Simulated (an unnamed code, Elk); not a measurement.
# Code against code: MgTe (P6_3mc)

```
Mg Te
1.0
     4.52000    0.00000    0.00000
    -2.26000    3.91443    0.00000
     0.00000    0.00000    7.33000
Mg Te
2 2
Direct
  0.33333 0.66667 0.00000
  0.66667 0.33333 0.50000
  0.33333 0.66667 0.38500
  0.66667 0.33333 0.88500
```

Cell and positions are as listed in the database, not relaxed. Both programs use LDA, scalar-relativistic bands, a 6×6×4 mesh for the density and a 8×8×4 mesh for the levels. Elk 11.2.3 with local patches: APW+lo, RKmax 7.5, extra and conduction local orbitals on the fine mesh. The unnamed code: LAPW with a basis error target of 1 meV/atom.

Question: Elk gives a gap of 2.317 eV and a least direct gap of 2.317 eV on the mesh. What does the unnamed code give?

Answer: 2.318 and 2.318 eV: differences of 1 and 1 meV.

Question: How do the interband spectra along x compare, as means of ε₂ over windows of 3 eV (independent particles; Gaussian lines of σ = 0.15 eV in the unnamed code, Lorentzian lines of half width 0.11 eV in Elk)?

Answer: 

```csv
window (eV),Elk,unnamed code,unnamed code/Elk
3 to 6,8.93,9.42,1.05
6 to 9,3.88,3.86,0.99
9 to 12,0.78,0.72,0.93
12 to 15,0.42,0.41,0.97
15 to 18,0.24,0.23,0.96
```

Lorentzian tails move some weight between windows, most of all next to a gap or a strong peak.

Question: How do the band masses at Γ compare (mₑ, negative for holes; Cartesian directions; Elk from fits to levels on short lines; the unnamed code from band slopes)?

Answer: 

```json
{"side": "valence", "direction": "x", "branch from the edge": "3", "Elk": "-0.176", "unnamed code": "-0.176"}
{"side": "valence", "direction": "x", "branch from the edge": "2", "Elk": "-2.71", "unnamed code": "-2.71"}
{"side": "valence", "direction": "x", "branch from the edge": "1", "Elk": "-2.15", "unnamed code": "-2.15"}
{"side": "conduction", "direction": "x", "branch from the edge": "1", "Elk": "0.17", "unnamed code": "0.17"}
{"side": "valence", "direction": "z", "branch from the edge": "3", "Elk": "-2.02", "unnamed code": "-2.02"}
{"side": "valence", "direction": "z", "branch from the edge": "2", "Elk": "-2.02", "unnamed code": "-2.02"}
{"side": "valence", "direction": "z", "branch from the edge": "1", "Elk": "-0.142", "unnamed code": "-0.142"}
{"side": "conduction", "direction": "z", "branch from the edge": "1", "Elk": "0.149", "unnamed code": "0.149"}
{"side": "valence", "direction": "x+y", "branch from the edge": "3", "Elk": "-0.176", "unnamed code": "-0.176"}
{"side": "valence", "direction": "x+y", "branch from the edge": "2", "Elk": "-2.71", "unnamed code": "-2.71"}
{"side": "valence", "direction": "x+y", "branch from the edge": "1", "Elk": "-2.15", "unnamed code": "-2.15"}
{"side": "conduction", "direction": "x+y", "branch from the edge": "1", "Elk": "0.17", "unnamed code": "0.17"}
{"side": "valence", "direction": "x+y+z", "branch from the edge": "3", "Elk": "-0.252", "unnamed code": "-0.253"}
{"side": "valence", "direction": "x+y+z", "branch from the edge": "2", "Elk": "-2.43", "unnamed code": "-2.43"}
{"side": "valence", "direction": "x+y+z", "branch from the edge": "1", "Elk": "-0.377", "unnamed code": "-0.377"}
{"side": "conduction", "direction": "x+y+z", "branch from the edge": "1", "Elk": "0.162", "unnamed code": "0.162"}
```

Limits of these numbers: no spin-orbit coupling on heavy atoms; semilocal gaps are low, and what follows the gap (onsets, screening, light masses) shifts with it.

Run times: on Arm Neoverse V1 or Intel Xeon 6975P-C (Granite Rapids), for example, LDA band structure in the unnamed code, 2 min on one thread. Each time covers all that its run computed. The hosts were shared, and the unnamed code was a development build.
